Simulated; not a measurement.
A plane-wave DFT run (scalar-relativistic PAW potentials unless the input names others): input and command.

```yaml
crystal:
  lattice:
    - [3.5778293424, 0.0, 0.0]
    - [-1.7889146712, 3.0984911009, 0.0]
    - [0.0, 0.0, 5.1923242116]
  atoms:
    - { symbol: Sn, position: [0.0, 0.0, 0.0] }
    - { symbol: S, position: [0.6666666667, 0.3333333333, 0.2830370253] }
    - { symbol: S, position: [0.3333333333, 0.6666666667, 0.7169629747] }
basis:
  ecutwfc: "20 eV"
kpoints:
  mp_grid: { grid: [12, 12, 6] }
hamiltonian:
  xc: pbe
  dispersion: d3bj
scf:
  occupations: { method: fixed }
  max_iter: 100
output:
  forces: true
  eigenvalues: true
  stress: true
```

```bash
dft run input.yaml --threads 1 --pin off --max-ram 3072MiB --backend cpu --events-out ev --progress --plain --runs-dir out
```

Task: What is wrong with this input?

Result: The program refuses it, because of a cutoff far too low (basis.ecutwfc: 420 → "20 eV"). With the sound run's settings it is accepted.

Abridged log:
```
Error: inconsistent input (basis.ecutwfc, kpoints): the smallest per-k basis holds n_pw = 9 plane waves (k-point 0, counted from 0 among those solved) but the deck needs at least 14 band(s) per channel, and no run solves more bands than the smallest per-k basis has plane waves; raise basis.ecutwfc until the smallest per-k basis, which caps the automatic band count, holds at least 14 plane waves
```